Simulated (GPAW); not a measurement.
Crystal: ZrTiN2.

```
CELL_PARAMETERS angstrom
3.15874 0.00000 0.00000
0.00000 3.15874 0.00000
0.00000 0.00000 4.45966
ATOMIC_POSITIONS crystal
Zr 0.00000 0.00000 0.00000
Ti 0.50000 0.50000 0.50000
N 0.50000 0.50000 0.00000
N 0.00000 0.00000 0.50000
```

The cell comes from a database or a generator and needn't be the stable form of this composition.

* Program: GPAW 26.7.0
* Task: relaxation of cell and atoms
* Functional: PBEsol
* Dispersion: D3
* Potentials or basis: PAW data sets generated in the run's folder for this functional
* Cutoff: 800 eV
* Basis: pw
* k mesh: 6 × 6 × 5
* Occupations: fermi-dirac, width 0.05 eV
* Spin: no spin polarisation

At the start: pressure -15.7 GPa; volume 11.12 Å³/atom.

How do energy, volume and symmetry change on relaxing?

Over 6 steps the energy falls by 32.2 meV/atom and the volume is 10.46 Å³/atom (-6.0 %); space group P4/mmm (No. 123, to 0.05 Å).

The path:
| step | energy change (eV) | largest force (eV/Å) | pressure (GPa) | volume (Å³) |
| --- | --- | --- | --- | --- |
| 1 | 0.0000 | 0.0000 | -15.69 | 44.50 |
| 2 | -0.0449 | 0.0000 | -13.05 | 43.98 |
| 3 | -0.1268 | 0.0000 | 1.24 | 41.65 |
| 4 | -0.1284 | 0.0000 | 0.01 | 41.83 |
| 5 | -0.1285 | 0.0000 | 0.01 | 41.83 |
| 6 | -0.1287 | 0.0000 | 0.01 | 41.83 |

Final structure:
```xyz
4
Lattice="3.1028 0.0000 0.0000 0.0000 3.1028 0.0000 0.0000 0.0000 4.3450" Properties=species:S:1:pos:R:3 pbc="T T T"
Zr    0.0000    0.0000    0.0000
Ti    1.5514    1.5514    2.1725
N     1.5514    1.5514    0.0000
N     0.0000    0.0000    2.1725
```

Caveat: the real-space grid changes only in steps as the cell moves; pairwise dispersion overbinds metals, which lowers pressure and volume.

The PBEsol+D3 cell relaxation behind this (4 atoms in its input) took 3.3 min of wall time on one thread of Intel Xeon Platinum 8488C (Sapphire Rapids). The host was shared with other jobs.
